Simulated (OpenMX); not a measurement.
# In: equation of state with PBE

Crystal: In.

```
CELL_PARAMETERS angstrom
-1.62547 1.62547 2.47370
1.62547 -1.62547 2.47370
1.62547 1.62547 -2.47370
ATOMIC_POSITIONS crystal
In 0.00000 0.00000 0.00000
```

```yaml
Program: OpenMX 3.8.5
Task: equation of state
Functional: PBE
Potentials_or_basis: OpenMX 2013 PBE set, In7.0-s3p2d2, fixed grid of 27 × 27 × 21 points
k_mesh: 11 × 11 × 11
Occupations: fermi-dirac, width 0.05 eV
Spin: no spin polarisation
Mixing_scheme: rmm-diisk
SCF_threshold: 1e-08 Ha
Solver: band
Grid_points_held_for_all_volumes: 27 × 27 × 21
```

```yaml
Equilibrium_volume: "27.92 Å³/atom (rough: see the caveat)"
Bulk_modulus_at_fixed_shape_and_positions: 35 GPa (rough)
```

Energy against volume, from the lowest point:
```tsv
volume (Å³/atom)	energy (meV/atom)
24.575	56.51
25.098	38.47
25.621	24.45
26.144	13.93
26.666	6.56
27.189	2.02
27.712	0.00
```

Caveat: the minimum lies near or beyond the end of the volumes run; the real-space grid is coarse for these elements, which adds noise of up to some 20 meV/atom to energies and shifts forces, pressures and volumes; volumes in these bases differ from converged ones by about 1 %, for some elements by several; the cell was scaled at fixed shape and fractional positions, which overstates the stiffness of a crystal with free parameters, most of all of layers and chains; the basis of atomic orbitals isn't converged, which shifts pressures, moduli and gaps.
